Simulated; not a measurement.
ScPt₃, DFT, PBEsol, all-electron LAPW, scalar-relativistic, run on 1 thread of Arm Neoverse V1 on a shared host.

The cell is COD entry 1523300, as deposited and not checked against the literature; nothing was relaxed. The listed cell was then made from it by scaling, straining or moving an atom.

Command: `dft run input.yaml --threads 1 --pin off --max-ram 4096MiB --backend cpu --events-out ev --progress --plain --runs-dir out`

```yaml
crystal:
  lattice:
    - [3.954, 0.03954, 0.03954]
    - [0.03954, 3.954, 0.03954]
    - [0.03954, 0.03954, 3.954]
  atoms:
    - { symbol: Sc, position: [0.0, 0.0, 0.0] }
    - { symbol: Pt, position: [0.0, 0.5, 0.5] }
    - { symbol: Pt, position: [0.5, 0.0, 0.5] }
    - { symbol: Pt, position: [0.5, 0.5, 0.0] }
kpoints:
  mp_grid: { grid: [9, 9, 9] }
  band_path:
    path:
      - [0.0, 0.0, 0.0]
      - [0.5, 0.5, 0.5]
      - [0.5193194925, 0.4806805075, 0.5]
      - [0.5, -0.4806805075, 0.4806805075]
      - [0.5, 0.0, 0.0]
      - [0.0, 0.0, 0.0]
      - [0.4903402537, -0.4903402537, 0.0]
      - [0.5096597463, 0.0, 0.4903402537]
      - [0.5, 0.0, 0.5]
    npoints: 5
scf:
  occupations: { method: fermi_dirac, width: 0.03 }
hamiltonian:
  xc: pbesol
  pseudopotentials: { kind: all_electron, lapw: { basis_error: 0.0005 } }
output:
  forces: true
  stress: true
  eigenvalues: true
```

Task: How large is the problem that the program sets up?

Result: 85 irreducible k-points, 727 plane waves at Γ, 83 bands.

Task: About how long does it take, and how much memory does it use?

Result: 3.9 min of wall time for 10 SCF iterations, with a peak of 1.2 GiB. Times on shared machines scatter by tens of per cent.
